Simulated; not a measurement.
# Si (Fd-3m): notebook

The runs below take Si through relaxation of cell and atoms, with revPBE, revPBE+D3(BJ), revPBE+D4.

All numbers are computed with an electronic-structure code; they aren't measurements. Logs are shortened: lines on timing, memory, paths and dates and some standing lists are left out, and cuts for length are marked.

### Step 1. Starting point

Symmetry: Fd-3m, No. 227, cubic system. Conventional cell: a = 5.444 Å, b = 5.444 Å, c = 5.444 Å, α = 90.00°, β = 90.00°, γ = 90.00°. Si (site symmetry -43m) has 4 Si at 2.36 Å as nearest neighbours.

### Step 2. Relaxation of cell and atoms, revPBE

Contents of input.yaml:

```yaml
crystal:
  lattice:
    - [0.0, 2.7218511865, 2.7218511865]
    - [2.7218511865, 0.0, 2.7218511865]
    - [2.7218511865, 2.7218511865, 0.0]
  atoms:
    - { symbol: Si, position: [0.5, 0.5, 0.5] }
    - { symbol: Si, position: [0.75, 0.75, 0.75] }
hamiltonian:
  xc: revpbe
  pseudopotentials: { kind: paw }
kpoints:
  mp_grid: { grid: [8, 8, 8] }
scf:
  occupations: { method: fermi_dirac, width: 0.05 }
output:
  forces: true
  stress: true
  eigenvalues: true
  write_density: true
  write_potential: true
  elf: true
  volumetric_format: npy
relax:
  f_tol: 0.01
  max_steps: 40
  cell: { stress_tol: 0.05 }
```

Potentials or basis: built-in PAW.

The run is started by

```sh
> dft run input.yaml --threads 2 --pin off --max-ram 5632MiB --backend cpu --events-out ev --progress --plain --runs-dir out
```

The program printed:

```text
Warning: RAYON_NUM_THREADS=2 ignored (pool sized by the plan → 2); use --threads N
Engine: dft, x86_64-unknown-linux-gnu
Pseudopotentials: kind: paw
Pseudopotential: Si, paw, valence charge 4, recommended cutoff 420 eV (normal), Si.paw
Functional definition: revPBE
  parameter kappa = 1.245
  parameter beta = 0.06672455060314922
  exchange = pbe_x(kappa = kappa, mu = beta*pi^2/3)
  correlation = pbe_c(beta = beta)
Crystal: 2 atoms, lattice volume = 40.330 Å³
Basis set: ecut = 420 eV, 749 PW (Γ), exchange–correlation on 54×54×54 points (8 copies of the dense FFT grid, shifted against one another)
Bands: 8, of which v1, the nominal top of the filled ones, is band 4 counted from 1 (3 counted from 0)
Symmetry: 48 space group operations
Space group: Fd-3m (ITA 227), of the structure as read, at distance tolerance 3.4e-5 Å
k-points: 29 of 512
Non-local potential: Si, projectors of the file, l = 0: 2, l = 1: 2, l = 2: 2
PAW form: soft (Blöchl's): semilocal exchange-correlation on the pseudo side does not see the compensation charge
PAW frozen core: Si, regenerated for the run's functional, and the local potential with it (the file was generated under x = pbe(κ = 0.804, μ = 0.2195149727645171), c = pbe(β = 0.06672455060314922))
PAW one-centre angular grid: Si, 110 points (default); XC on 64 Gauss nodes
Initial density: superposition of atomic densities (neutral atoms: chi_scale 0, normalization atom), corrected by the library's trained network
Initial wavefunctions: pseudopotential atomic-orbital guess
Functional: x = revpbe(κ = 1.245, μ = 0.2195149727645171), c = pbe(β = 0.06672455060314922)
SCF iter   1: F=—  HF=-1276.055689 eV  |F-HF|=—  |Δ(HF+E_count)|=         —  Δρ=1.23e-3  dr2=4.35e-4  ethr=1.77e-3  ⟨swp⟩=5.9  Hψ=2031  notcnv=0
preconditioner: auto → none  [insulator: Δε(μ)=0.656 eV  Ē_g=9.468 eV  σ=0.050 eV  W_gap=1.00  n_scr=8 (ndim 8)  ℏωp=16.5 eV  f_vac=0.000  D(μ)=0.00/eV (n_scr^D=0)  ε∞_Penn≈4.1]
SCF iter   2: F=—  HF=-1276.056017 eV  |F-HF|=—  |Δ(HF+E_count)|=   3.28e-4  Δρ=5.08e-4  dr2=4.88e-5  ethr=5.43e-6  ⟨swp⟩=2.2  Hψ=584  notcnv=0
SCF iter   3: F=—  HF=-1276.056084 eV  |F-HF|=—  |Δ(HF+E_count)|=   6.74e-5  Δρ=1.28e-4  dr2=2.95e-6  ethr=6.10e-7  ⟨swp⟩=2.2  Hψ=344  notcnv=0
iter 4 did not close the SCF: its close was put off for the readings that it lacked (scf_convergence_deferred on its scf_iter line)
SCF iter   4: F=-1276.056094 eV  HF=-1276.056094 eV  |F-HF|=1.20e-7  |Δ(HF+E_count)|=   9.56e-6  Δρ=1.26e-5  dr2=8.22e-8  ethr=3.69e-8  ⟨swp⟩=2.0  Hψ=351  notcnv=0
iter 5 did not close the SCF: its close was put off for the readings that it lacked (scf_convergence_deferred on its scf_iter line)
SCF iter   5: F=-1276.056094 eV  HF=-1276.056094 eV  |F-HF|=9.13e-10  |Δ(HF+E_count)|=   1.50e-7  Δρ=9.24e-7  dr2=1.75e-10  ethr=1.03e-9  ⟨swp⟩=2.0  Hψ=351  notcnv=0
SCF iter   6: F=-1276.056094 eV  HF=-1276.056094 eV  |F-HF|=4.09e-12  |Δ(HF+E_count)|=   1.17e-9  Δρ=8.60e-8  dr2=1.52e-12  ethr=2.19e-12  ⟨swp⟩=4.8  Hψ=1094  notcnv=0
SCF 1 converged in 6 iterations: F = -1276.056094 eV  dr2 = 1.52e-12
relax step   1: F+E_penalty+E_count = -1276.05609410 eV  Δ(F+E_penalty+E_count) = +0.000e0 eV  max|allowed force component| = 4.626e-18 eV/Å  Δτ_max = 0.0000 Å  P = +2.520 GPa  Ω = 40.330 Å³  (6 SCF iters, accepted)
Crystal: 2 atoms, lattice volume = 41.174 Å³
[... 25 lines left out ...]
preconditioner: auto → none  [insulator: Δε(μ)=0.713 eV  Ē_g=9.342 eV  σ=0.050 eV  W_gap=1.00  n_scr=8 (ndim 8)  ℏωp=16.3 eV  f_vac=0.000  D(μ)=0.00/eV (n_scr^D=0)  ε∞_Penn≈4.1]
SCF iter   2: F=—  HF=-1276.064741 eV  |F-HF|=—  |Δ(HF+E_count)|=   1.08e-5  Δρ=1.15e-5  dr2=2.56e-8  ethr=1.01e-9  ⟨swp⟩=2.5  Hψ=348  notcnv=0
SCF iter   3: F=—  HF=-1276.064742 eV  |F-HF|=—  |Δ(HF+E_count)|=   1.58e-7  Δρ=7.38e-7  dr2=9.37e-11  ethr=3.20e-10  ⟨swp⟩=2.0  Hψ=351  notcnv=0
SCF iter   4: F=-1276.064742 eV  HF=-1276.064742 eV  |F-HF|=5.12e-11  |Δ(HF+E_count)|=  4.07e-10  Δρ=2.41e-7  dr2=1.03e-11  ethr=1.00e-12  ⟨swp⟩=6.5  Hψ=1074  notcnv=0
SCF 4 converged in 4 iterations: F = -1276.064742 eV  dr2 = 1.03e-11
relax step   4: F+E_penalty+E_count = -1276.06474158 eV  Δ(F+E_penalty+E_count) = -1.457e-4 eV  max|allowed force component| = 5.320e-17 eV/Å  Δτ_max = 0.0000 Å  P = +0.033 GPa  Ω = 41.441 Å³  stress off target by 3.31e-2 GPa  SCF on the basis re-selected at this cell (its energy is not comparable with the rows above)  (4 SCF iters)
basis re-selected at this cell: Δ(F+E_penalty+E_count) = -1.457e-4 eV, ΔP = +0.007 GPa vs the last step (what re-selecting the basis moved, of the pressure what is left beyond the Pulay correction that the steps carried, after the strain that the cell walked since its last selection, with what the two solves' SCF thresholds leave and, on support functions, any second-order correction that the steps lacked; it is no measure of the basis error at this ecutwfc). This SCF's stress stands 3.31e-2 GPa from its target on what of the cell is left free (relax.cell.stress_tol is 5.00e-2 GPa) and its largest allowed force component is 5.32e-17 eV/Å (relax.f_tol is 1.00e-2 eV/Å): within both
SCF converged after 4 iterations
Free energy (F): -1276.064742 eV
Harris-Foulkes:  -1276.064742 eV  (|F-HF|=5.12e-11)
Internal energy: -1276.064730 eV  (E = F + TS)
E sigma→0 (E₀):  -1276.064736 eV
Entropy (-TS):   -0.000012 eV (-0.006 meV/atom)
Fermi energy:    6.272256 eV
--- Per-component energies (eV) ---
  E_band       = 7.826319
  E_kinetic    = 79.731981
  E_local      = -56.120169  (includes V_loc(G=0)·N_el)
  E_nonlocal   = 50.716386
  E_hartree    = 15.337904
  E_xc         = -110.057595
  E_vxc        = -92.733901  (∫ρ·V_xc dr)
  E_paw        = -1029.706306  (= ΣΔE_a)
  E_vpaw       = -4.443803  (= ΣTr[D̂ρ^β])
  E_aug_tail   = 0.000013  (compensation charges beyond the density's cutoff)
  E_ewald      = -225.929013
  E_core_change = -0.037931  (= ΣΔE_core)
  E_smearing   = -0.000012  (= −TS)
  E_closure    = 0.000000  (closes the sum)
  Σ components = -1276.064742   (vs F -1276.064742, Δ=0.00e0)
--- Forces (eV/Å), atoms counted from 1 ---
  atom   1  Si     0.00000000    -0.00000000    -0.00000000
  atom   2  Si    -0.00000000     0.00000000     0.00000000
  max |Σ_I F_I| component: 2.78e-17 eV/Å
--- Stress (GPa, compression-positive) ---
        0.033132      -0.000000       0.000000
       -0.000000       0.033132      -0.000000
       -0.000000      -0.000000       0.033132
  P = ⅓ Tr σ = 0.0331 GPa (0.331 kbar)
--- Band table (eV; the first three rows and the last of 29) ---
  k-point 0: bands = ["-5.7807", "5.9355", "5.9355", "5.9355", "8.4875", "8.4875", "8.4875", "9.0019"]
  k-point 1: bands = ["-5.5826", "4.3559", "5.6560", "5.6560", "8.3689", "8.8988", "8.8988", "10.4153"]
  k-point 2: bands = ["-5.0054", "2.0830", "5.1964", "5.1964", "7.8947", "9.4186", "9.4186", "12.6441"]
  k-point 28: bands = ["-1.6119", "-1.6119", "2.2372", "2.2372", "10.2430", "10.2430", "10.8437", "10.8437"]
--- Relaxed structure (3 steps of the walk, 3 accepted, 1 SCFs on fresh bases) ---
  F+E_penalty+E_count = -1276.06474158 eV   max|allowed force component| = 5.320e-17 eV/Å   (the final SCF, on the basis selected at the relaxed cell)
  cell:  # Å, volume = 41.4411 Å³
    - [1.7945263378354156e-33, 2.746632001827298, 2.746632001827298]
    - [2.746632001827298, -3.566760423026915e-34, 2.746632001827298]
    - [2.746632001827298, 2.746632001827298, -2.945761956517765e-34]
  atoms:
    - { symbol: Si, position: [0.5, 0.5, 0.5] }
    - { symbol: Si, position: [0.7500000000000001, 0.7500000000000001, 0.7500000000000001] }
```

rho_z.tsv:

```text
# z_ang	rho[e/angstrom^3]
# format = dft-planar-average/11
# lattice	0.000000000	2.746632002	2.746632002
# lattice	2.746632002	-0.000000000	2.746632002
# lattice	2.746632002	2.746632002	-0.000000000
# sites	2
# site	14	2.746632002	2.746632002	2.746632002
# site	14	4.119948003	4.119948003	4.119948003
0.000000	1.354114e-1
0.143864	1.265790e-1
0.287728	1.202354e-1
0.431592	1.171258e-1
0.575455	1.175755e-1
0.719319	1.215400e-1
[... 19 lines left out ...]
3.596597	1.571452e-1
3.740460	1.457625e-1
```

Wall time 2.4 s (2 threads of Intel Xeon Platinum 8488C (Sapphire Rapids), shared host); peak memory 0.33 GiB.

What came out:

```
Free energy                            : -1276.0647 eV
Relaxed volume                         : 20.72 Å³/atom
Relaxed cell                           : a = 3.884 Å, b = 3.884 Å, c = 3.884 Å, α = 60.00°, β = 60.00°, γ = 60.00°
Space group after relaxing (to 0.05 Å) : Fd-3m (No. 227)
Energy gained by relaxing              : 4.3 meV/atom
Ionic steps                            : 4
Pressure after relaxing                : 0.0 GPa
Band gap on the k mesh                 : 0.71 eV, indirect (least direct gap 2.55 eV)
```

The path:
```
step  energy change (eV)  largest force (eV/Å)  volume (Å³)
   1              0.0000                0.0000        40.33
   2             -0.0080                0.0000        41.17
   3             -0.0085                0.0000        41.44
   4             -0.0086                0.0000        41.44
```

Final structure:
```xyz
2
Lattice="0.0000 2.7466 2.7466 2.7466 0.0000 2.7466 2.7466 2.7466 0.0000" Properties=species:S:1:pos:R:3 pbc="T T T"
Si    2.7466    2.7466    2.7466
Si    4.1199    4.1199    4.1199
```

Levels at points of the mesh, in eV from the valence-band top:
| k point | band 1 | band 2 | band 3 | band 4 | band 5 | band 6 | band 7 | band 8 |
| --- | --- | --- | --- | --- | --- | --- | --- | --- |
| (0.00, 0.00, 0.00) | -11.72 | 0.00 | 0.00 | 0.00 | 2.55 | 2.55 | 2.55 | 3.07 |
| (0.00, 0.00, -0.50) | -9.47 | -6.80 | -1.17 | -1.17 | 1.47 | 3.36 | 3.36 | 7.78 |
| (0.00, -0.50, -0.50) | -7.70 | -7.70 | -2.76 | -2.76 | 0.82 | 0.82 | 9.86 | 9.86 |

Caveat: the plane-wave basis is chosen anew once the cell has moved, so the energies of steps on either side of that aren't comparable; the PAW data sets come from PBE, with cores solved anew for the run's functional, which leaves a small shift of forces and pressure. As with any semilocal functional, this revPBE gap is likely too small.

### Step 3. Relaxation of cell and atoms, revPBE+D3(BJ)

input.yaml: that of step 2 with these lines changed.

```diff
@@ -11,2 +11,3 @@
   pseudopotentials: { kind: paw }
+  dispersion: d3bj
 kpoints:
@@ -19,6 +20,2 @@
   eigenvalues: true
-  write_density: true
-  write_potential: true
-  elf: true
-  volumetric_format: npy
 relax:
```

Potentials or basis: built-in PAW.

The run is started by

```sh
> dft run input.yaml --threads 2 --pin off --max-ram 5632MiB --backend cpu --events-out ev --progress --plain --runs-dir out
```

Run time: 2.1 s. Hardware: 2 threads of Intel Xeon Platinum 8488C (Sapphire Rapids), shared host; peak memory 0.33 GiB.

The run converged. Its results:

```
Free energy                            : -1277.2849 eV
Relaxed volume                         : 19.62 Å³/atom
Relaxed cell                           : a = 3.814 Å, b = 3.814 Å, c = 3.814 Å, α = 60.00°, β = 60.00°, γ = 60.00°
Space group after relaxing (to 0.05 Å) : Fd-3m (No. 227)
Energy gained by relaxing              : 4.1 meV/atom
Ionic steps                            : 4
Pressure after relaxing                : 0.0 GPa
Band gap on the k mesh                 : 0.62 eV, indirect (least direct gap 2.57 eV)
```

Step by step:
```tsv
step	energy change (eV)	largest force (eV/Å)	volume (Å³)
1	0.0000	0.0000	40.33
2	-0.0077	0.0000	39.54
3	-0.0084	0.0000	39.23
4	-0.0083	0.0000	39.23
```

Final structure:
```cif
data_structure
_symmetry_space_group_name_H-M 'P 1'
_symmetry_Int_Tables_number 1
_cell_length_a 3.8141
_cell_length_b 3.8141
_cell_length_c 3.8141
_cell_angle_alpha 60.000
_cell_angle_beta 60.000
_cell_angle_gamma 60.000
_cell_volume 39.23
loop_
_atom_site_label
_atom_site_type_symbol
_atom_site_fract_x
_atom_site_fract_y
_atom_site_fract_z
_atom_site_occupancy
Si1 Si 0.50000 0.50000 0.50000 1
Si2 Si 0.75000 0.75000 0.75000 1
```

Levels at points of the mesh, in eV from the valence-band top:
```
             k point  band 1  band 2  band 3  band 4  band 5  band 6  band 7  band 8
  (0.00, 0.00, 0.00)  -12.09    0.00    0.00    0.00    2.57    2.57    2.57    3.69
 (0.00, 0.00, -0.50)   -9.71   -7.05   -1.22   -1.22    1.66    3.34    3.34    7.84
(0.00, -0.50, -0.50)   -7.87   -7.87   -2.91   -2.91    0.71    0.71   10.33   10.33
```

Caveat: the plane-wave basis is chosen anew once the cell has moved, so the energies of steps on either side of that aren't comparable; the PAW data sets come from PBE, with cores solved anew for the run's functional, which leaves a small shift of forces and pressure.

### Step 4. Relaxation of cell and atoms, revPBE+D4

input.yaml: that of step 3 with these lines changed.

```diff
@@ -11,3 +11,3 @@
   pseudopotentials: { kind: paw }
-  dispersion: d3bj
+  dispersion: d4
 kpoints:
```

Potentials or basis: built-in PAW.

The run is started by

```sh
> dft run input.yaml --threads 2 --pin off --max-ram 5632MiB --backend cpu --events-out ev --progress --plain --runs-dir out
```

The program printed:

```text
Warning: RAYON_NUM_THREADS=2 ignored (pool sized by the plan → 2); use --threads N
[... 8 set-up lines as earlier in the session ...]
Crystal: 2 atoms, lattice volume = 40.330 Å³
Basis set: ecut = 420 eV, 749 PW (Γ), exchange–correlation on 54×54×54 points (8 copies of the dense FFT grid, shifted against one another)
Bands: 8, of which v1, the nominal top of the filled ones, is band 4 counted from 1 (3 counted from 0)
[... 2 set-up lines as earlier in the session ...]
k-points: 29 of 512
[... 2 set-up lines as earlier in the session ...]
[... 67 lines left out ...]
  E_disp       = -1.201590  (pairwise vdW)
  E_core_change = -0.037931  (= ΣΔE_core)
  E_smearing   = -0.000028  (= −TS)
  E_closure    = 0.000000  (closes the sum)
  Σ components = -1277.231313   (vs F -1277.231313, Δ=0.00e0)
--- Forces (eV/Å), atoms counted from 1 ---
  atom   1  Si     0.00000000     0.00000000    -0.00000000
  atom   2  Si    -0.00000000    -0.00000000     0.00000000
  max |Σ_I F_I| component: 1.39e-17 eV/Å
--- Stress (GPa, compression-positive) ---
        0.027468      -0.000000      -0.000000
       -0.000000       0.027468      -0.000000
       -0.000000      -0.000000       0.027468
  P = ⅓ Tr σ = 0.0275 GPa (0.275 kbar)
--- Band table (eV; the first three rows and the last of 29) ---
  k-point 0: bands = ["-5.5856", "6.5059", "6.5059", "6.5059", "9.0793", "9.0793", "9.0793", "10.1974"]
  k-point 1: bands = ["-5.3779", "4.9077", "6.2103", "6.2103", "9.0927", "9.5130", "9.5130", "11.4740"]
  k-point 2: bands = ["-4.7715", "2.5519", "5.7313", "5.7313", "8.6498", "10.0319", "10.0319", "13.6642"]
  k-point 28: bands = ["-1.1941", "-1.1941", "2.5752", "2.5752", "10.8034", "10.8034", "11.6033", "11.6033"]
--- Relaxed structure (3 steps of the walk, 3 accepted, 1 SCFs on fresh bases) ---
  F+E_penalty+E_count = -1277.23131282 eV   max|allowed force component| = 9.252e-17 eV/Å   (the final SCF, on the basis selected at the relaxed cell)
  cell:  # Å, volume = 39.2428 Å³
    - [-4.0762976263164716e-34, 2.697180482715726, 2.697180482715726]
    - [2.697180482715726, -8.152595252632943e-34, 2.697180482715726]
    - [2.697180482715726, 2.697180482715726, 0.0]
  atoms:
    - { symbol: Si, position: [0.49999999999999994, 0.49999999999999994, 0.49999999999999994] }
    - { symbol: Si, position: [0.7499999999999999, 0.7499999999999999, 0.7499999999999999] }
```

Wall time 2.8 s (2 threads of Intel Xeon Platinum 8488C (Sapphire Rapids), shared host); peak memory 0.33 GiB.

Results:

```
Free energy                            : -1277.2313 eV
Relaxed volume                         : 19.62 Å³/atom
Relaxed cell                           : a = 3.814 Å, b = 3.814 Å, c = 3.814 Å, α = 60.00°, β = 60.00°, γ = 60.00°
Space group after relaxing (to 0.05 Å) : Fd-3m (No. 227)
Energy gained by relaxing              : 4.2 meV/atom
Ionic steps                            : 4
Pressure after relaxing                : 0.0 GPa
Band gap on the k mesh                 : 0.62 eV, indirect (least direct gap 2.57 eV)
```

The path:
```csv
step,energy change (eV),largest force (eV/Å),volume (Å³)
1,0.0000,0.0000,40.33
2,-0.0080,0.0000,39.52
3,-0.0086,0.0000,39.24
4,-0.0085,0.0000,39.24
```

Final structure:
```cif
data_structure
_symmetry_space_group_name_H-M 'P 1'
_symmetry_Int_Tables_number 1
_cell_length_a 3.8144
_cell_length_b 3.8144
_cell_length_c 3.8144
_cell_angle_alpha 60.000
_cell_angle_beta 60.000
_cell_angle_gamma 60.000
_cell_volume 39.24
loop_
_atom_site_label
_atom_site_type_symbol
_atom_site_fract_x
_atom_site_fract_y
_atom_site_fract_z
_atom_site_occupancy
Si1 Si 0.50000 0.50000 0.50000 1
Si2 Si 0.75000 0.75000 0.75000 1
```

Caveat: the plane-wave basis is chosen anew once the cell has moved, so the energies of steps on either side of that aren't comparable; the PAW data sets come from PBE, with cores solved anew for the run's functional, which leaves a small shift of forces and pressure.

### Step 5. Summary

```tsv
level	gap on the mesh (eV)	pressure (GPa)	relaxed volume (Å³/atom)
revPBE	0.71	0.0	20.72
revPBE+D3(BJ)	0.62	0.0	19.62
revPBE+D4	0.62	0.0	19.62
```

Alike in all rows: task relaxation of cell and atoms; potentials or basis built-in PAW; no spin polarisation; cell relaxed; k mesh 8 × 8 × 8; cutoff (eV) 420; smearing fermi-dirac 0.05 eV.

Caveats: the plane-wave basis is chosen anew once the cell has moved, so the energies of steps on either side of that aren't comparable; the PAW data sets come from PBE, with cores solved anew for the run's functional, which leaves a small shift of forces and pressure.

Total energies depend on the potentials used, so only differences within one code and one set of settings carry meaning.
